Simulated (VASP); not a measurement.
# X-ray absorption at a core edge: assorted systems

PBE, X-ray absorption, supercell core hole, VASP 6.6.1. Electrons taken from the shell: 1; Excited electron: added to the valence; Approximation: final. Cutoff, mesh and other numerical settings are chosen for each system.

| System | Space group | Element with the hole | Shell | CH_AMPLIFICATION | Onset on the program's own scale (eV) | Main peak above the onset (eV) |
|---|---|---|---|---|---|---|
| Si | Fd-3m | Si | 2p | 540 | 102.4 | 9.6 |
| InP | F-43m | P | 2p | 540 | 129.7 | 13.6 |
| Ti | P6_3/mmc | Ti | 1s | 160 | 4872.1 | 15.7 |
| TiAl | P4/mmm | Ti | 1s | 540 | 4872.2 | 17.3 |
| BeTe | F-43m | Be | 1s | 540 | 114.4 | 1.1 |
| Al₂Pt | Fm-3m | Al | 1s | 240 | 1518.2 | 5.3 |
| TiPt₃ | Pm-3m | Ti | 2p | 320 | 450.2 | 0.8 |

## Input for Al₂Pt (Fm-3m)

INCAR:
```
GGA = PE ; PREC = Normal
ENCUT = 300 ; EDIFF = 1E-5
LREAL = Auto ; LASPH = T
ALGO = Normal ; NELM = 120
LWAVE = F ; LCHARG = F
ISMEAR = 0 ; SIGMA = 0.1
ICORELEVEL = 2 ; CLNT = 1
CLN = 1 ; CLL = 0
CLZ = 1 ; CH_LSPEC = T
CH_SIGMA = 0.3 ; CH_NEDOS = 2000
CH_AMPLIFICATION = 240.0 ; NBANDS = 264
```

KPOINTS:
```
Automatic mesh
0
Gamma
  5 5 5
  0 0 0
```

POSCAR:
```
Al2Pt
1.0
    0.0000000000      5.9100000000      5.9100000000
    5.9100000000      0.0000000000      5.9100000000
    5.9100000000      5.9100000000      0.0000000000
Al Al Pt
1 15 8
Direct
    0.3750000000      0.3750000000      0.3750000000
    0.3750000000      0.3750000000      0.8750000000
    0.3750000000      0.8750000000      0.3750000000
    0.3750000000      0.8750000000      0.8750000000
    0.8750000000      0.3750000000      0.3750000000
    0.8750000000      0.3750000000      0.8750000000
    0.8750000000      0.8750000000      0.3750000000
    0.8750000000      0.8750000000      0.8750000000
    0.1250000000      0.1250000000      0.1250000000
    0.1250000000      0.1250000000      0.6250000000
    0.1250000000      0.6250000000      0.1250000000
    0.1250000000      0.6250000000      0.6250000000
    0.6250000000      0.1250000000      0.1250000000
    0.6250000000      0.1250000000      0.6250000000
    0.6250000000      0.6250000000      0.1250000000
    0.6250000000      0.6250000000      0.6250000000
    0.0000000000      0.0000000000      0.0000000000
    0.0000000000      0.0000000000      0.5000000000
    0.0000000000      0.5000000000      0.0000000000
    0.0000000000      0.5000000000      0.5000000000
    0.5000000000      0.0000000000      0.0000000000
    0.5000000000      0.0000000000      0.5000000000
    0.5000000000      0.5000000000      0.0000000000
    0.5000000000      0.5000000000      0.5000000000
```

Commands:
```
cat potpaw_PBE.64/Al_GW/POTCAR potpaw_PBE.64/Al_GW/POTCAR potpaw_PBE.64/Pt_GW/POTCAR > POTCAR
mpirun -np 4 vasp_std > vasp.out
```

Timing: 7 timed runs behind this (inputs of 16 to 54 atoms) took 96 s to 61 min of wall time each (median 7.9 min), on 4 MPI ranks of various Intel Xeon processors. The hosts were shared with other jobs, which can slow a run.
